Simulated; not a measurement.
# CuH: short molecular dynamics at 1200 K

Computed with DFT PBE, scalar-relativistic, plane waves, PAW. Cutoff 420 eV, shifted (0.5, 0.5, 0.5 steps) 2×2×2 k-points, Fermi–Dirac smearing of 0.1 eV. The mesh is coarse. No spin polarisation.

16 atoms, starting at 1.04 times the perfect crystal's volume (space group P6_3mc, the cell as given, not relaxed at this level); Nosé–Hoover thermostat at 1200 K, fixed cell; 91 steps of 0.5 fs. The run is short and not equilibrated.

First frame:

```yaml
crystal:
  lattice:
    - [-1.46553, 2.53838, -4.67472]
    - [-1.46553, 2.53838, 4.67472]
    - [5.86214, 0.00000, 0.00000]
  atoms:
    - { symbol: Cu, position: [0.33333, 0.33333, 0.16667] }
    - { symbol: Cu, position: [0.83333, 0.83333, 0.16667] }
    - { symbol: Cu, position: [0.33333, 0.33333, 0.66667] }
    - { symbol: Cu, position: [0.83333, 0.83333, 0.66667] }
    - { symbol: Cu, position: [0.91667, 0.41667, 0.33333] }
    - { symbol: Cu, position: [0.41667, 0.91667, 0.33333] }
    - { symbol: Cu, position: [0.91667, 0.41667, 0.83333] }
    - { symbol: Cu, position: [0.41667, 0.91667, 0.83333] }
    - { symbol: H, position: [0.14083, 0.52583, 0.16667] }
    - { symbol: H, position: [0.64083, 0.02583, 0.16667] }
    - { symbol: H, position: [0.14083, 0.52583, 0.66667] }
    - { symbol: H, position: [0.64083, 0.02583, 0.66667] }
    - { symbol: H, position: [0.72417, 0.60917, 0.33333] }
    - { symbol: H, position: [0.22417, 0.10917, 0.33333] }
    - { symbol: H, position: [0.72417, 0.60917, 0.83333] }
    - { symbol: H, position: [0.22417, 0.10917, 0.83333] }
```

```yaml
Mean_temperature_over_the_second_half: 776 K
Mean_pressure_over_the_second_half_kinetic_part_included: -2.4 GPa
Mean_potential_energy_above_the_perfect_crystal_as_given_at_volume_ratio_1;_besides_heat_the_difference_comes_from_the_volume_4_%_larger_and_the_crystal's_own_forces_of_up_to_0.05_eV/Å_and_pressure_of_-2.9_GPa;_its_own_run_had_another_smearing_without_effect_beside_its_gap: 64 meV/atom
Drift_of_the_conserved_energy_over_the_run: 0.07 meV/atom
Mean-square_drift_of_Cu_from_first_to_last_step_mean_shift_of_all_atoms_removed: 0.09 Å²
Mean-square_drift_of_H_from_first_to_last_step_mean_shift_of_all_atoms_removed: 0.06 Å²
```

Pair distribution functions g(r), second half of the run, up to half the cell's height:

```
r (Å) Cu-H
 1.45   0.0
 1.55   0.8
 1.65   3.9
 1.75   5.8
 1.85   3.6
 1.95   2.0
 2.05   0.5
 2.15   0.3
```

Along the run (potential energy from its first value; pressure with the kinetic part):

```tsv
t (fs)	T (K)	ΔE_pot (meV/atom)	P (GPa)
0.0	1200	0.0	-4.3
1.5	1160	4.8	-4.2
3.0	1057	17.3	-3.8
4.5	924	33.6	-3.3
6.0	811	47.3	-2.8
7.5	761	53.4	-2.7
9.0	773	51.9	-2.7
10.5	813	47.1	-2.8
12.0	846	43.2	-2.9
13.5	862	41.4	-3.0
15.0	865	41.2	-2.9
16.5	863	41.5	-2.8
18.0	862	41.8	-2.7
19.5	862	41.9	-2.7
21.0	865	41.7	-2.6
22.5	868	41.5	-2.6
24.0	862	42.5	-2.6
25.5	840	45.3	-2.6
27.0	805	49.7	-2.6
28.5	767	54.5	-2.5
30.0	733	58.9	-2.5
31.5	700	63.1	-2.5
33.0	677	66.2	-2.4
34.5	685	65.5	-2.4
36.0	735	59.7	-2.5
37.5	801	52.0	-2.6
39.0	847	46.7	-2.6
40.5	856	46.0	-2.4
42.0	829	49.7	-2.1
43.5	776	56.6	-1.7
45.0	707	65.3	-1.3
```

Cost: 1 run of about 4.8 core-minutes (earlier runs that led there not counted), on AMD EPYC 7B13 (Zen 3) (shared hosts).